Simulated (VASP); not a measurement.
Crystal: EuZn2P2.

```xyz
5
Lattice="4.0642 0.0000 0.0000 -2.0321 3.5197 0.0000 0.0000 0.0000 6.9107" Properties=species:S:1:pos:R:3 pbc="T T T"
Eu    0.0000    0.0000    0.0000
Zn    0.0000    2.3465    4.3818
Zn    2.0321    1.1732    2.5289
P     0.0000    2.3465    1.8675
P     2.0321    1.1732    5.0432
```

The cell is a database's computed one.

Base run:

```yaml
Program: VASP 6.6.1
Functional: PBE
Potentials_or_basis: VASP PAW PBE potentials, release 64 (Eu, Zn, P)
Cutoff: 500 eV
k_mesh: 8 × 8 × 4
Occupations: fermi-dirac, width 0.05 eV
Spin: collinear spin, ferromagnetic start
Starting_moments: "[7.0, 0.0, 0.0, 0.0, 0.0] μB"
```

Its results: net moment 7.00 μB per cell.

Q: The run is repeated on the same cell with these changes: potentials or basis from VASP PAW PBE potentials, release 64 (Eu, Zn, P) to VASP PAW PBE potentials, release 64 (Eu_2, Zn, P), 4f in core; cutoff from 500 eV to 520 eV; further incar settings from ALGO = Normal; EDIFF = 1e-06 to ALGO = Fast; EDIFF = 1e-06; valence electrons from 51 to 42. What comes out?

A: Net moment 0.00 μB per cell.

Caveats: a cell with one magnetic atom can't hold antiferromagnetic order, which such compounds often take (some runs).

Of two timed runs behind this (PBE band structure; inputs of 5 atoms), the shorter took 8.6 min of wall time and the longer 9.8 min, on one MPI rank of Intel Xeon 6975P-C (Granite Rapids). Launch command: `mpirun -np 1 vasp_std > vasp.out`. The hosts were shared with other jobs, which can slow a run.
